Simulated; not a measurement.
# Rb2SbCl6: settings compared

Input:

```yaml
crystal:
  lattice:
    - [0.0, 5.09106668, 5.09106668]
    - [5.09106668, 0.0, 5.09106668]
    - [5.09106668, 5.09106668, 0.0]
  atoms:
    - { symbol: Sb, position: [0.0, 0.0, 0.0] }
    - { symbol: Cl, position: [0.7603, 0.2397, 0.2397] }
    - { symbol: Cl, position: [0.2397, 0.7603, 0.2397] }
    - { symbol: Cl, position: [0.2397, 0.7603, 0.7603] }
    - { symbol: Cl, position: [0.7603, 0.2397, 0.7603] }
    - { symbol: Cl, position: [0.2397, 0.2397, 0.7603] }
    - { symbol: Cl, position: [0.7603, 0.7603, 0.2397] }
    - { symbol: Rb, position: [0.25, 0.25, 0.25] }
    - { symbol: Rb, position: [0.75, 0.75, 0.75] }
  symmetry: { tolerance: 0.0003 }
kpoints:
  mp_grid: { grid: [3, 3, 3], shift: [0, 0, 0] }
magnetization:
  spin_polarized: false
scf:
  occupations: { method: fermi_dirac, width: 0.0106 }
hamiltonian:
  pseudopotentials: { kind: paw }
  xc: r2scan
basis:
  ecutwfc: 500
output:
  forces: true
  stress: true
  eigenvalues: true
```

Launch command:

```bash
dft run input.yaml --threads 1 --pin off --max-ram 2560MiB --backend cpu --events-out ev --progress --plain --runs-dir out
```

Origin of the cell: a database entry, scaled a little.

Output of this run (shortened):

```
Pseudopotentials: kind: paw
Pseudopotential: Sb, paw, valence charge 15, recommended cutoff 500 eV (meta_gga), Sb.paw
Pseudopotential: Cl, paw, valence charge 7, recommended cutoff 500 eV (meta_gga), Cl.paw
Pseudopotential: Rb, paw, valence charge 9, recommended cutoff 500 eV (meta_gga), Rb.paw
Functional definition: r2SCAN
  exchange = r2scan_x(k0 = k0, k1 = k1, a1 = a1)
  correlation = r2scan_c
Crystal: 9 atoms, lattice volume = 263.910 Å³
Basis set: ecut = 500 eV, 6735 PW (Γ), exchange–correlation on 216×216×216 points (64 copies of the dense FFT grid, shifted against one another)
Bands: 47, of which v1, the nominal top of the filled ones, is band 38 counted from 1 (37 counted from 0)
Symmetry: 48 space group operations
[… 11 lines left out …]
Initial density: superposition of atomic densities (neutral atoms: chi_scale 0, normalization atom), corrected by the library's trained network
Functional: x = r2scan, c = r2scan; τ floored in thin density (d = 2e-4 eV/Å³)
SCF iter   1: F=—  HF=-19570.142366 eV  Δρ=4.66e-3  dr2=4.36e-2  dr2_τ=3.38e-2
SCF iter   2: F=—  HF=-19570.209428 eV  Δρ=1.98e-3  dr2=1.93e-2  dr2_τ=9.57e-4  defer=19
SCF iter   3: F=—  HF=-19570.206006 eV  Δρ=1.33e-3  dr2=1.07e-2  dr2_τ=2.24e-5  defer=3
SCF iter   4: F=—  HF=-19570.205004 eV  Δρ=1.12e-3  dr2=5.98e-3  dr2_τ=3.26e-5  defer=3
SCF iter   5: F=—  HF=-19570.203600 eV  Δρ=6.70e-4  dr2=2.26e-3  dr2_τ=4.03e-5  defer=3
SCF iter   6: F=—  HF=-19570.203125 eV  Δρ=1.17e-4  dr2=5.86e-5  dr2_τ=1.84e-6  defer=3
SCF iter   7: F=—  HF=-19570.203037 eV  Δρ=3.70e-5  dr2=4.99e-6  dr2_τ=1.96e-7  defer=3
SCF iter   8: F=—  HF=-19570.203039 eV  Δρ=1.37e-5  dr2=7.96e-7  dr2_τ=5.47e-8  defer=3
SCF iter   9: F=-19570.203039 eV  HF=-19570.203039 eV  Δρ=3.51e-6  dr2=3.62e-8  dr2_τ=3.82e-9
SCF 1 converged in 9 iterations: F = -19570.203039 eV  dr2 = 3.62e-8
SCF converged after 9 iterations
Free energy (F): -19570.203039 eV
Harris-Foulkes:  -19570.203039 eV  (|F-HF|=3.18e-9)
Internal energy: -19570.200390 eV  (E = F + TS)
E sigma→0 (E₀):  -19570.201714 eV
Entropy (-TS):   -0.002649 eV (-0.294 meV/atom)
Fermi energy:    4.341022 eV
--- Per-component energies (eV) ---
  E_band       = -584.370620
  E_kinetic    = 1561.364323
  E_local      = -5090.688497  (includes V_loc(G=0)·N_el)
  E_nonlocal   = 879.345399
  E_hartree    = 1885.001224
  E_xc         = -1003.481411
  E_vxc        = -1216.025743  (∫ρ·V_xc dr)
  E_paw        = -13871.485097  (= ΣΔE_a)
  E_vpaw       = -554.675605  (= ΣTr[D̂ρ^β])
  E_aug_tail   = 0.000215  (compensation charges beyond the density's cutoff)
  E_vtau       = 66.311025  (kinetic-family band-sum trace: ∫τ·v_τ [+ j·A + Jᵃ·Aᵃ] dr)
  E_ewald      = -3929.650288
  E_core_change = -0.606259  (= ΣΔE_core)
  E_smearing   = -0.002649  (= −TS)
  Σ components = -19570.203039   (vs F -19570.203039, Δ=0.00e0)
--- Forces (eV/Å), atoms counted from 1 ---
  atom   1  Sb     0.000000    -0.000000    -0.000000
[… 3 lines left out …]
  atom   5  Cl    -0.000000    -0.938536     0.000000
  atom   6  Cl    -0.000000     0.000000     0.938536
  atom   7  Cl    -0.000000     0.000000    -0.938536
  atom   8  Rb    -0.000000     0.000000    -0.000000
  atom   9  Rb    -0.000000     0.000000     0.000000
  max |Σ_I F_I| component: 6.66e-16 eV/Å
--- Stress (GPa, compression-positive) ---
        2.474972       0.000000      -0.000000
       -0.000000       2.474972       0.000000
       -0.000000       0.000000       2.474972
  P = ⅓ Tr σ = 2.4750 GPa (24.750 kbar)
```

The same input was run again with these changes:

1. `scf.algorithm` default → density_mixing; `scf.n_extra_bands` default → 8
2. `scf.mixing.algorithm` default → msr1; `scf.mixing.beta` default → 0.9; `scf.mixing.ndim` default → 8
3. `scf.initial_density.chi_scale` default → 0.3; `scf.occupations.width` 0.0106 → default; `scf.occupations.method` fermi_dirac → tetrahedron_uncorrected
4. `kpoints.mp_grid.grid` [3, 3, 3] → [2, 2, 2]; `total_charge` default → -1

```json
{"run": "base", "end": "converged", "SCF iterations": "9", "P (GPa)": "2.47", "max force component (eV/Å)": "0.939", "moment (μB)": "–", "ΔE(σ→0) (meV/atom)": "0"}
{"run": "1", "end": "converged", "SCF iterations": "9", "P (GPa)": "2.47", "max force component (eV/Å)": "0.939", "moment (μB)": "–", "ΔE(σ→0) (meV/atom)": "0.00"}
{"run": "2", "end": "converged", "SCF iterations": "9", "P (GPa)": "2.47", "max force component (eV/Å)": "0.939", "moment (μB)": "–", "ΔE(σ→0) (meV/atom)": "0.00"}
{"run": "3", "end": "converged", "SCF iterations": "12", "P (GPa)": "2.55", "max force component (eV/Å)": "0.935", "moment (μB)": "–", "ΔE(σ→0) (meV/atom)": "5.80"}
{"run": "4", "end": "converged", "SCF iterations": "7", "P (GPa)": "–", "max force component (eV/Å)": "2.350", "moment (μB)": "–", "ΔE(σ→0) (meV/atom)": "–"}
```

Energies are compared only where functional, datasets, charge and starting cell are the same.

Not properties of the system: run 4 (too coarse or loose: `kpoints.mp_grid.grid` = [2, 2, 2]).

Caveats of the base run: no moments, though an odd count or open d shells may carry them; no spin-orbit coupling, though heavy elements are present; the k mesh is coarse if the cell is a metal.

Run 4: charged cell with a uniform background, whose pressure depends on convention.

Time of the base run: 22 s on 1 thread of Arm Neoverse V1, on a shared host, peak memory 1.1 GiB, from the program's own first density.
